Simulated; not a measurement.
How far is PAW off for InSb?

```yaml
crystal:
  lattice:
    - [2.91900, 0.00000, 0.00000]
    - [0.00000, 5.61800, 0.00000]
    - [0.00000, 0.00000, 3.06600]
  atoms:
    - { symbol: In, position: [0.00000, 0.00000, 0.00000] }
    - { symbol: Sb, position: [0.00000, 0.50000, 0.75000] }
```

Atoms are numbered in the order listed.

The geometry is COD entry 1540804, unchecked; take it as a test cell. Its inner coordinates are ideal values, not refined ones.

No spin–orbit coupling, which matters for the heavy atoms here.

Levels of theory: DFT, PBE, PAW with the program's default frozen-core files, scalar-relativistic; DFT, PBE, all-electron PAW with datasets made for the crystal, scalar-relativistic; DFT, PBE, all-electron LAPW, scalar-relativistic.

For PAW: a Γ-centred 14×7×13 k mesh, Fermi–Dirac smearing of 0.08 eV, cutoff 420 eV, no spin polarisation. The crystal-made all-electron datasets (AE datasets) take a cutoff of 240 eV at this cell. LAPW targets a basis error of 1 meV/atom. The runs share mesh, smearing and spin set-up. Plane-wave (PAW) pressures include the program's estimate of the Pulay term.

Stress and pressure are positive in compression.

Levels count from the Fermi level.

| quantity | PAW | AE datasets | LAPW |
| --- | --- | --- | --- |
| pressure (GPa) | 9.91 | 9.92 | 9.92 |
| stress xx (GPa) | 10.70 | 10.71 | 10.71 |
| stress yy (GPa) | 12.58 | 12.60 | 12.60 |
| stress zz (GPa) | 6.45 | 6.46 | 6.47 |
| force on In1, z (eV/Å) | 0.220 | 0.220 | 0.220 |
| force on Sb2, z (eV/Å) | -0.220 | -0.220 | -0.220 |
| highest filled level at Y (eV) | -0.093 | -0.095 | -0.095 |
| lowest empty level at Y (eV) | 0.812 | 0.813 | 0.813 |
| highest filled level at S (eV) | -2.835 | -2.835 | -2.834 |
| lowest empty level at S (eV) | 3.248 | 3.247 | 3.247 |
| highest filled level at T (eV) | -3.407 | -3.407 | -3.406 |
| lowest empty level at T (eV) | 2.558 | 2.556 | 2.556 |

PAW's pressure differs from the LAPW value by about 0.01 GPa or less.

Timing: 3 timed runs behind this (inputs of 2 atoms) took 40 s to 2.2 min of wall time each, on one thread (processor not recorded). The program was a development build.
